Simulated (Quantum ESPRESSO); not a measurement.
**Te2Au under changes of volume**

One of the cells (26.840 Å³/atom); the others are scaled copies at fixed shape and fractional positions:

```
CELL_PARAMETERS angstrom
3.59735 -2.20730 0.00000
3.59735 2.20730 0.00000
-0.00336 0.00000 5.07030
ATOMIC_POSITIONS crystal
Au 0.00000 0.00000 0.00000
Te 0.31065 0.31065 0.71167
Te 0.68935 0.68935 0.28833
```

* Program: Quantum ESPRESSO 7.5
* Functional: LDA
* Potentials or basis: GBRV 1.5 LDA
* Cutoff: 612 eV
* Density cutoff: 4898 eV
* k mesh: 7 × 7 × 5
* Occupations: fermi-dirac, width 0.05 eV
* Spin: no spin polarisation

```tsv
volume (Å³/atom)	energy over the lowest point (meV/atom)	pressure (GPa)	largest force (eV/Å)
25.230	1.16	1.3	0.593
25.767	0.00	-0.6	0.437
26.303	?	?	?
26.840	14.86	-3.7	0.168
27.377	29.52	-5.0	0.061
27.914	48.20	-6.2	0.079
28.451	70.44	-7.1	0.170
```

What does the run at 26.303 Å³/atom give?

Energy over the lowest point 4.80 meV/atom; pressure -2.3 GPa; largest force 0.295 eV/Å.

Worked out: A Birch-Murnaghan fit of order 3 (a polynomial in V^(-2/3)) to the other rows has its minimum at 25.59 Å³/atom with B0 = V·E''(V) = 88 GPa and B' = 5.2 at fixed shape and positions, which overstates the stiffness. It gives 4.81 meV/atom at 26.303 Å³/atom, against the run's 4.80, and -dE/dV = -2.3 GPa, against -2.3.

Energies are extrapolated to zero smearing.

Cost: 7 timed runs behind this (LDA single point; inputs of 3 atoms) took 81 to 85 s of wall time each (median 82 s), on 2 MPI ranks of Arm Neoverse N1. Launch command: `OMP_NUM_THREADS=1 mpirun -n 2 pw.x -nk 2 -in pw.in > pw.out`. The hosts were shared with other jobs.
